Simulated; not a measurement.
Input and command of a calculation (plane waves; scalar-relativistic PAW potentials unless the input names others):

```yaml
crystal:
  lattice:
    - [6.3122870043, 0.0, 0.0873889261]
    - [0.0, 6.2289136612, 0.0]
    - [0.041528803, 0.0, 6.3939422274]
  atoms:
    - { symbol: H, position: [0.8319064048, 0.8552315651, 0.0239717184] }
    - { symbol: H, position: [0.9257639861, 0.0, 0.7966856418] }
    - { symbol: H, position: [0.217423504, 0.135659981, 1.0035103052] }
    - { symbol: H, position: [0.1341482397, 0.0, 0.214671001] }
    - { symbol: H, position: [0.217423504, 0.864340019, 1.0035103052] }
    - { symbol: H, position: [0.8319064048, 0.1447684349, 0.0239717184] }
    - { symbol: Pb, position: [0.4745674447, 0.5, 0.4818586898] }
    - { symbol: C, position: [0.9149797302, 0.0, 0.9683366075] }
    - { symbol: I, position: [0.4294300517, 0.5, 0.9782388909] }
    - { symbol: I, position: [0.9562992512, 0.5, 0.4188294954] }
    - { symbol: I, position: [0.4122713081, 0.0, 0.5303645104] }
    - { symbol: "N", position: [0.1318861705, 0.0, 0.0517521162] }
basis:
  ecutwfc: "30 meV"
kpoints:
  mp_grid: { grid: [4, 4, 4] }
hamiltonian:
  xc: pbesol
scf:
  occupations: { method: gaussian, width: 0.02 }
  max_iter: 75
output:
  forces: true
  eigenvalues: true
  stress: true
```

```bash
dft run input.yaml --threads 4 --pin off --max-ram 12288MiB --backend cpu --events-out ev --progress --plain --runs-dir out
```

Q: What will the program do with this input?

A: The program refuses it, because of a cutoff in the wrong unit (basis.ecutwfc: 420 → "30 meV"). With the sound run's settings it is accepted.

Abridged log:
```
Error: inconsistent input (basis.ecutwfc, kpoints): the smallest per-k basis holds n_pw = 0 plane waves (k-point 1, counted from 0 among those solved) but the deck needs at least 41 band(s) per channel, and no run solves more bands than the smallest per-k basis has plane waves; raise basis.ecutwfc until the smallest per-k basis, which caps the automatic band count, holds at least 41 plane waves
```